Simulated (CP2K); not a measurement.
# SiRu (Pm-3m) in CP2K: further runs

Runs on SiRu. Level: LDA. Tasks: single point, equation of state.

Program: CP2K 2026.2. These are calculated values, not measurements. Logs are shortened: lines on timing, memory, paths and dates and some standing lists are left out, and cuts for length are marked.

## (1) The structure

The structure is cubic, space group Pm-3m (No. 221). Conventional cell: a = 2.916 Å, b = 2.916 Å, c = 2.916 Å, α = 90.00°, β = 90.00°, γ = 90.00°. Around Ru (site symmetry m-3m) lie 8 Si at 2.53 Å. Si (site symmetry m-3m) has 8 Ru at 2.53 Å as nearest neighbours.

The cell comes from a database or a generator and needn't be the stable form of this composition.

## (2) Single point, LDA, 12.40 Å³/atom

siru_eos.inp reads:

```
&GLOBAL
  PROJECT siru_eos
  RUN_TYPE ENERGY_FORCE
  PRINT_LEVEL LOW
&END GLOBAL
&FORCE_EVAL
  METHOD QS
  STRESS_TENSOR ANALYTICAL
  &DFT
    BASIS_SET_FILE_NAME BASIS_MOLOPT_UZH
    POTENTIAL_FILE_NAME GTH_POTENTIALS
    &MGRID
      CUTOFF 450
      REL_CUTOFF 60
      NGRIDS 4
    &END MGRID
    &QS
      METHOD GPW
      EPS_DEFAULT 1.0E-10
    &END QS
    &KPOINTS
      SCHEME MONKHORST-PACK 9 9 9
      GAMMA_CENTERED T
      SYMMETRY T
      SYMMETRY_BACKEND SPGLIB
    &END KPOINTS
    &SCF
      SCF_GUESS ATOMIC
      EPS_SCF 1.0E-6
      MAX_SCF 100
      ADDED_MOS 13
      CHOLESKY OFF
      EPS_EIGVAL 1.0E-7
      &DIAGONALIZATION ON
        ALGORITHM STANDARD
      &END DIAGONALIZATION
      &MIXING ON
        METHOD BROYDEN_MIXING
        ALPHA 0.4
        BETA 1.5
        NBUFFER 8
      &END MIXING
      &SMEAR ON
        METHOD FERMI_DIRAC
        ELECTRONIC_TEMPERATURE [K] 1160.452
      &END SMEAR
    &END SCF
    &XC
      &XC_FUNCTIONAL
        &LDA_X
        &END LDA_X
        &LDA_C_PW
        &END LDA_C_PW
      &END XC_FUNCTIONAL
    &END XC
    &PRINT
      &KPOINTS ON
      &END KPOINTS
      &MULLIKEN ON
      &END MULLIKEN
      &MO ON
        ENERGIES T
        OCCUPATION_NUMBERS T
        &EACH
          QS_SCF 0
        &END EACH
        ADD_LAST NUMERIC
      &END MO
    &END PRINT
  &END DFT
  &SUBSYS
    &CELL
      A 2.9161240700 0.0000000000 0.0000000000
      B 0.0000000000 2.9161240700 0.0000000000
      C 0.0000000000 0.0000000000 2.9161240700
      PERIODIC XYZ
    &END CELL
    &COORD
      Ru  0.0000000000 0.0000000000 0.0000000000
      Si  1.4580620350 1.4580620350 1.4580620350
    &END COORD
    &KIND Ru
      BASIS_SET TZVP-MOLOPT-PBE-GTH-q16
      POTENTIAL GTH-PADE-q16
    &END KIND
    &KIND Si
      BASIS_SET TZVP-MOLOPT-PBE-GTH-q4
      POTENTIAL GTH-PADE-q4
    &END KIND
    &PRINT
      &ATOMIC_COORDINATES ON
      &END ATOMIC_COORDINATES
      &CELL ON
      &END CELL
    &END PRINT
  &END SUBSYS
  &PRINT
    &FORCES ON
    &END FORCES
    &STRESS_TENSOR ON
    &END STRESS_TENSOR
  &END PRINT
&END FORCE_EVAL
```

Potentials or basis: GTH_POTENTIALS Ru GTH-PADE-q16, Si GTH-PADE-q4; TZVP-MOLOPT-PBE-GTH basis.

The run is started by

```sh
OMP_NUM_THREADS=1 cp2k.psmp -i siru_eos.inp -o siru_eos.out
```

siru_eos.out:

```text

 CP2K| version string:                                       CP2K version 2026.2
 CP2K| Input file name                                              siru_eos.inp

 GLOBAL| Force Environment number                                              1
 GLOBAL| Basis set file name                                    BASIS_MOLOPT_UZH
 GLOBAL| Potential file name                                      GTH_POTENTIALS
 GLOBAL| MM Potential file name                                     MM_POTENTIAL
 GLOBAL| Coordinate file name                                      __STD_INPUT__
 GLOBAL| Method name                                                        CP2K
 GLOBAL| Project name                                                   siru_eos
 GLOBAL| Run type                                                   ENERGY_FORCE
 GLOBAL| FFT library                                                       FFTW3
[... 6 lines left out ...]
 GLOBAL| Total number of message passing processes                             1
 GLOBAL| Number of threads for this process                                    1
 GLOBAL| CPU model name                                                  UNKNOWN

 CELL| Volume [angstrom^3]:                                            24.798076
 CELL| Vector a [angstrom]:       2.916     0.000     0.000   |a| =     2.916124
 CELL| Vector b [angstrom]:       0.000     2.916     0.000   |b| =     2.916124
 CELL| Vector c [angstrom]:       0.000     0.000     2.916   |c| =     2.916124
 CELL| Angle (b,c), alpha [degree]:                                    90.000000
 CELL| Angle (a,c), beta  [degree]:                                    90.000000
 CELL| Angle (a,b), gamma [degree]:                                    90.000000
 CELL| Numerically orthorhombic:                                             YES
 CELL| Periodicity                                                           XYZ

 CELL_REF| Volume [angstrom^3]:                                        24.798076
 CELL_REF| Vector a [angstrom     2.916     0.000     0.000   |a| =     2.916124
 CELL_REF| Vector b [angstrom     0.000     2.916     0.000   |b| =     2.916124
 CELL_REF| Vector c [angstrom     0.000     0.000     2.916   |c| =     2.916124
 CELL_REF| Angle (b,c), alpha [degree]:                                90.000000
 CELL_REF| Angle (a,c), beta  [degree]:                                90.000000
 CELL_REF| Angle (a,b), gamma [degree]:                                90.000000
 CELL_REF| Numerically orthorhombic:                                         YES
 CELL_REF| Periodicity                                                       XYZ

[... 9 lines left out ...]

  Total number of            - Atomic kinds:                                   2
                             - Atoms:                                          2
                             - Shell sets:                                     2
                             - Shells:                                        18
                             - Primitive Cartesian functions:                 11
                             - Cartesian basis functions:                     59
                             - Spherical basis functions:                     52

  Maximum angular momentum of- Orbital basis functions:                        3
                             - Local part of the GTH pseudopotential:          2
                             - Non-local part of the GTH pseudopotential:      4

 MODULE QUICKSTEP: ATOMIC COORDINATES IN ANGSTROM

   Atom Kind Element         X             Y             Z       Z(eff)     Mass
      1    1 Ru   44      0.000000      0.000000      0.000000  16.0000 101.0700
      2    2 Si   14      1.458062      1.458062      1.458062   4.0000  28.0855

 SCF PARAMETERS         Density guess:                                    ATOMIC
                        --------------------------------------------------------
                        max_scf:                                             100
[... 7 lines left out ...]
                        --------------------------------------------------------
                        level_shift [a.u.]:                             0.000000
                        added MOs                                        13    0
                        --------------------------------------------------------
                        Mixing method:                            BROYDEN_MIXING
                                                charge density mixing in g-space
                        --------------------------------------------------------
                        Smear method:                                FERMI_DIRAC
                        Electronic temperature [K]:                       1160.5
                        Electronic temperature [a.u.]:                  3.67E-03
                        Accuracy threshold:                             1.00E-10
[... 32 lines left out ...]

 Number of orbital functions:                                                 52
 Number of independent orbital functions:                                     52

 SCF WAVEFUNCTION OPTIMIZATION

  Step     Update method      Time    Convergence         Total energy    Change
  ------------------------------------------------------------------------------
     1 NoMix/Diag. 0.40E+00    5.4     1.81196278       -99.4426138817 -9.94E+01
     2 Broy./Diag. 0.40E+00    3.9     0.08501660      -100.3664961532 -9.24E-01
     3 Broy./Diag. 0.40E+00    4.0     0.04530553       -99.2876713144  1.08E+00
     4 Broy./Diag. 0.40E+00    4.0     0.04269729       -98.8433666674  4.44E-01
     5 Broy./Diag. 0.40E+00    4.0     0.00682285       -98.8392106849  4.16E-03
     6 Broy./Diag. 0.40E+00    4.0     0.00441784       -98.8062563791  3.30E-02
     7 Broy./Diag. 0.40E+00    4.0     0.00025268       -98.7981543066  8.10E-03
     8 Broy./Diag. 0.40E+00    4.0     0.00041232       -98.7971958194  9.58E-04
     9 Broy./Diag. 0.40E+00    3.9     0.00001744       -98.7972941143 -9.83E-05
    10 Broy./Diag. 0.40E+00    3.9     0.00001550       -98.7973458975 -5.18E-05
    11 Broy./Diag. 0.40E+00    3.9     0.00000068       -98.7973498103 -3.91E-06

  *** SCF run converged in    11 steps ***

  Electronic density on regular grids:        -20.0000000006       -0.0000000006
  Core density on regular grids:               19.9999999986       -0.0000000014
  Total charge density on r-space grids:       -0.0000000020
  Total charge density g-space grids:          -0.0000000020

  Overlap energy of the core charge distribution:               0.00000000000093
  Self energy of the core charge distribution:               -178.20279869351964
  Core Hamiltonian energy:                                     42.51852008917164
  Hartree energy:                                              48.26889354539625
  Exchange-correlation energy:                                -11.38156575060474
  Electronic entropic energy:                                  -0.00039900089649
  Fermi energy:                                                 0.58359663675211

  Total energy:                                               -98.79734981028273
  Total energy (extrapolated to T->0):                        -98.79715030983448

 MO| EIGENVALUES AND OCCUPATION NUMBERS FOR K POINT 1
 MO|
 MO|  Index      Eigenvalue [a.u.]        Eigenvalue [eV]             Occupation
 MO|      1              -2.082124             -56.657471               2.000000
 MO|      2              -0.994097             -27.050747               2.000000
 MO|      3              -0.994063             -27.049823               2.000000
 MO|      4              -0.994063             -27.049823               2.000000
 MO|      5               0.304623               8.289209               2.000000
 MO|      6               0.322198               8.767447               2.000000
[... 15 lines left out ...]
 MO|     22               1.586354              43.166882               0.000000
 MO|     23               1.776536              48.341992               0.000000
 MO| Sum:                                                              16.797085
 MO| E(Fermi):            0.583597 a.u.         15.880472 eV
[... 354 lines left out ...]
 MO|      3              -0.986935             -26.855881               2.000000
 MO|      4              -0.985642             -26.820678               2.000000
 MO|      5               0.218020               5.932637               2.000000
 MO|      6               0.294556               8.015270               2.000000
[... 15 lines left out ...]
 MO|     22               1.608335              43.765019               0.000000
 MO|     23               1.718519              46.763284               0.000000
 MO| Sum:                                                              19.999856
 MO| E(Fermi):            0.583597 a.u.         15.880472 eV

 [... the levels of further k-points ...]

 !-----------------------------------------------------------------------------!
                     Mulliken Population Analysis

 #  Atom  Element  Kind  Atomic population                           Net charge
       1     Ru       1         16.547934                             -0.547934
       2     Si       2          3.452066                              0.547934
 # Total charge                             20.000000                 -0.000000

 !-----------------------------------------------------------------------------!

 ENERGY| Total FORCE_EVAL ( QS ) energy [hartree]            -98.797348209170153

 FORCES| Atomic forces [hartree/bohr]
 FORCES|   Atom     x               y               z               |f|
 FORCES|      1 -4.16581387E-09 -4.16640432E-09 -4.16508170E-09   7.21531951E-09
 FORCES|      2  1.05585846E-11  1.11554033E-11  9.84126932E-12   1.82421850E-11
 FORCES| Sum    -4.15525528E-09 -4.15524891E-09 -4.15524043E-09
 FORCES| Total atomic force                                       7.19710101E-09

 STRESS| Analytical stress tensor [bar]
 STRESS|                        x                   y                   z
 STRESS|      x       -5.53410906783E+04  -3.08660244561E-03  -3.08552429741E-03
 STRESS|      y       -3.08660244561E-03  -5.53410906782E+04  -3.08466391450E-03
 STRESS|      z       -3.08552429741E-03  -3.08466391450E-03  -5.53410906781E+04
 STRESS| 1/3 Trace                                            -5.53410906782E+04
 STRESS| Determinant                                          -1.69489634159E+14

 STRESS| Eigenvectors and eigenvalues of the analytical stress tensor [bar]
 STRESS|                        1                   2                   3
 STRESS| Eigenvalues  -5.53410968494E+04  -5.53410875937E+04  -5.53410875916E+04
 STRESS|      x           0.577390327892     -0.241104172052     -0.780057169363
 STRESS|      y           0.577378643945     -0.554941374593      0.598893957459
 STRESS|      z           0.577281829588      0.796183929117      0.181209382328
```

Wall time 56 s (1 thread of Arm Neoverse V2, shared host); peak memory 0.31 GiB.

Results:

| Quantity | Value |
| --- | --- |
| Free energy | -2688.4126 eV |
| Pressure | -5.5 GPa |
| Band gap on the k mesh | none (metal or under the smearing width) |
| Mulliken charges | Ru -0.55; Si +0.55 e |

Caveat: Mulliken charges move with the basis; the basis of atomic orbitals isn't converged, which shifts pressures, moduli and gaps.

## (3) Single point, LDA, 12.15 Å³/atom (volume scaled by 0.98)

Changes to siru_eos.inp since step 2:

```diff
@@ -11,2 +11,3 @@
     POTENTIAL_FILE_NAME GTH_POTENTIALS
+    WFN_RESTART_FILE_NAME previous-RESTART.kp
     &MGRID
@@ -27,3 +28,3 @@
     &SCF
-      SCF_GUESS ATOMIC
+      SCF_GUESS RESTART
       EPS_SCF 1.0E-6
@@ -72,5 +73,5 @@
     &CELL
-      A 2.9161240700 0.0000000000 0.0000000000
-      B 0.0000000000 2.9161240700 0.0000000000
-      C 0.0000000000 0.0000000000 2.9161240700
+      A 2.8965521778 0.0000000000 0.0000000000
+      B 0.0000000000 2.8965521778 0.0000000000
+      C 0.0000000000 0.0000000000 2.8965521778
       PERIODIC XYZ
@@ -79,3 +80,3 @@
       Ru  0.0000000000 0.0000000000 0.0000000000
-      Si  1.4580620350 1.4580620350 1.4580620350
+      Si  1.4482760889 1.4482760889 1.4482760889
     &END COORD
```

Potentials or basis: GTH_POTENTIALS Ru GTH-PADE-q16, Si GTH-PADE-q4; TZVP-MOLOPT-PBE-GTH basis.

The run is started by

```sh
OMP_NUM_THREADS=1 cp2k.psmp -i siru_eos.inp -o siru_eos.out
```

Wall time 59 s (1 thread of Arm Neoverse V2, shared host); peak memory 0.3 GiB.

Results (log left out):

```yaml
Free_energy: -2688.4209 eV
Pressure: 0.3 GPa
Band_gap_on_the_k_mesh: none (metal or under the smearing width)
Mulliken_charges: Ru -0.54; Si +0.54 e
```

Caveat: Mulliken charges move with the basis; the basis of atomic orbitals isn't converged, which shifts pressures, moduli and gaps.

## (4) Single point, LDA, 12.65 Å³/atom (volume scaled by 1.02)

Changes to siru_eos.inp since step 3:

```diff
@@ -73,5 +73,5 @@
     &CELL
-      A 2.8965521778 0.0000000000 0.0000000000
-      B 0.0000000000 2.8965521778 0.0000000000
-      C 0.0000000000 0.0000000000 2.8965521778
+      A 2.9354367128 0.0000000000 0.0000000000
+      B 0.0000000000 2.9354367128 0.0000000000
+      C 0.0000000000 0.0000000000 2.9354367128
       PERIODIC XYZ
@@ -80,3 +80,3 @@
       Ru  0.0000000000 0.0000000000 0.0000000000
-      Si  1.4482760889 1.4482760889 1.4482760889
+      Si  1.4677183564 1.4677183564 1.4677183564
     &END COORD
```

The run is started by

```sh
OMP_NUM_THREADS=1 cp2k.psmp -i siru_eos.inp -o siru_eos.out
```

Run time: 48 s. Hardware: 1 thread of Arm Neoverse V2, shared host; peak memory 0.3 GiB.

It converged, with:

```
Free energy            : -2688.3873 eV
Pressure               : -10.7 GPa
Band gap on the k mesh : none (metal or under the smearing width)
Mulliken charges       : Ru -0.55; Si +0.55 e
```

Caveat: Mulliken charges move with the basis; the basis of atomic orbitals isn't converged, which shifts pressures, moduli and gaps.

## (5) Single point, LDA, 11.90 Å³/atom (volume scaled by 0.96)

Changes to siru_eos.inp since step 4:

```diff
@@ -73,5 +73,5 @@
     &CELL
-      A 2.9354367128 0.0000000000 0.0000000000
-      B 0.0000000000 2.9354367128 0.0000000000
-      C 0.0000000000 0.0000000000 2.9354367128
+      A 2.8767121567 0.0000000000 0.0000000000
+      B 0.0000000000 2.8767121567 0.0000000000
+      C 0.0000000000 0.0000000000 2.8767121567
       PERIODIC XYZ
@@ -80,3 +80,3 @@
       Ru  0.0000000000 0.0000000000 0.0000000000
-      Si  1.4677183564 1.4677183564 1.4677183564
+      Si  1.4383560784 1.4383560784 1.4383560784
     &END COORD
```

The run is started by

```sh
OMP_NUM_THREADS=1 cp2k.psmp -i siru_eos.inp -o siru_eos.out
```

It took 62 s on 1 thread of Arm Neoverse V2, shared host; peak memory 0.31 GiB.

Results (log left out):

```yaml
Free_energy: -2688.4102 eV
Pressure: 6.7 GPa
Band_gap_on_the_k_mesh: none (metal or under the smearing width)
Mulliken_charges: Ru -0.53; Si +0.53 e
```

Caveat: Mulliken charges move with the basis; the basis of atomic orbitals isn't converged, which shifts pressures, moduli and gaps.

## (6) Single point, LDA, 12.89 Å³/atom (volume scaled by 1.04)

Changes to siru_eos.inp since step 5:

```diff
@@ -73,5 +73,5 @@
     &CELL
-      A 2.8767121567 0.0000000000 0.0000000000
-      B 0.0000000000 2.8767121567 0.0000000000
-      C 0.0000000000 0.0000000000 2.8767121567
+      A 2.9544985242 0.0000000000 0.0000000000
+      B 0.0000000000 2.9544985242 0.0000000000
+      C 0.0000000000 0.0000000000 2.9544985242
       PERIODIC XYZ
@@ -80,3 +80,3 @@
       Ru  0.0000000000 0.0000000000 0.0000000000
-      Si  1.4383560784 1.4383560784 1.4383560784
+      Si  1.4772492621 1.4772492621 1.4772492621
     &END COORD
```

Potentials or basis: GTH_POTENTIALS Ru GTH-PADE-q16, Si GTH-PADE-q4; TZVP-MOLOPT-PBE-GTH basis.

The run is started by

```sh
OMP_NUM_THREADS=1 cp2k.psmp -i siru_eos.inp -o siru_eos.out
```

Wall time 53 s (1 thread of Arm Neoverse V2, shared host); peak memory 0.3 GiB.

It converged, with:

```
Free energy            : -2688.3469 eV
Pressure               : -15.3 GPa
Band gap on the k mesh : none (metal or under the smearing width)
Mulliken charges       : Ru -0.56; Si +0.56 e
```

Caveat: Mulliken charges move with the basis; the basis of atomic orbitals isn't converged, which shifts pressures, moduli and gaps.

## (7) Single point, LDA, 11.66 Å³/atom (volume scaled by 0.94)

Changes to siru_eos.inp since step 6:

```diff
@@ -73,5 +73,5 @@
     &CELL
-      A 2.9544985242 0.0000000000 0.0000000000
-      B 0.0000000000 2.9544985242 0.0000000000
-      C 0.0000000000 0.0000000000 2.9544985242
+      A 2.8565946303 0.0000000000 0.0000000000
+      B 0.0000000000 2.8565946303 0.0000000000
+      C 0.0000000000 0.0000000000 2.8565946303
       PERIODIC XYZ
@@ -80,3 +80,3 @@
       Ru  0.0000000000 0.0000000000 0.0000000000
-      Si  1.4772492621 1.4772492621 1.4772492621
+      Si  1.4282973152 1.4282973152 1.4282973152
     &END COORD
```

The run is started by

```sh
OMP_NUM_THREADS=1 cp2k.psmp -i siru_eos.inp -o siru_eos.out
```

It took 62 s on 1 thread of Arm Neoverse V2, shared host; peak memory 0.31 GiB.

It converged, with:

```
Free energy            : -2688.3784 eV
Pressure               : 14.0 GPa
Band gap on the k mesh : none (metal or under the smearing width)
Mulliken charges       : Ru -0.52; Si +0.52 e
```

Caveat: Mulliken charges move with the basis; the basis of atomic orbitals isn't converged, which shifts pressures, moduli and gaps.

## (8) Single point, LDA, 13.14 Å³/atom (volume scaled by 1.06)

Changes to siru_eos.inp since step 7:

```diff
@@ -73,5 +73,5 @@
     &CELL
-      A 2.8565946303 0.0000000000 0.0000000000
-      B 0.0000000000 2.8565946303 0.0000000000
-      C 0.0000000000 0.0000000000 2.8565946303
+      A 2.9733174935 0.0000000000 0.0000000000
+      B 0.0000000000 2.9733174935 0.0000000000
+      C 0.0000000000 0.0000000000 2.9733174935
       PERIODIC XYZ
@@ -80,3 +80,3 @@
       Ru  0.0000000000 0.0000000000 0.0000000000
-      Si  1.4282973152 1.4282973152 1.4282973152
+      Si  1.4866587468 1.4866587468 1.4866587468
     &END COORD
```

The run is started by

```sh
OMP_NUM_THREADS=1 cp2k.psmp -i siru_eos.inp -o siru_eos.out
```

It took 51 s on 1 thread of Arm Neoverse V2, shared host; peak memory 0.3 GiB.

It converged, with:

| Property | Result |
| --- | --- |
| Free energy | -2688.2931 eV |
| Pressure | -19.4 GPa |
| Band gap on the k mesh | none (metal or under the smearing width) |
| Mulliken charges | Ru -0.56; Si +0.56 e |

Caveat: Mulliken charges move with the basis; the basis of atomic orbitals isn't converged, which shifts pressures, moduli and gaps.

## (9) Equation of state, LDA

Potentials or basis: GTH_POTENTIALS Ru GTH-PADE-q16, Si GTH-PADE-q4; TZVP-MOLOPT-PBE-GTH basis.

No new run: the results of the series are fitted here.

Results:

* Equilibrium volume: 12.16 Å³/atom
* Bulk modulus: 299 GPa
* Pressure derivative of the bulk modulus: 4.6

Energy against volume, from the lowest point:
```csv
volume (Å³/atom),energy (meV/atom)
11.655,21.23
11.903,5.32
12.151,0.00
12.399,4.16
12.647,16.81
12.895,36.99
13.143,63.87
```

Caveat: the basis of atomic orbitals isn't converged, which shifts pressures, moduli and gaps.
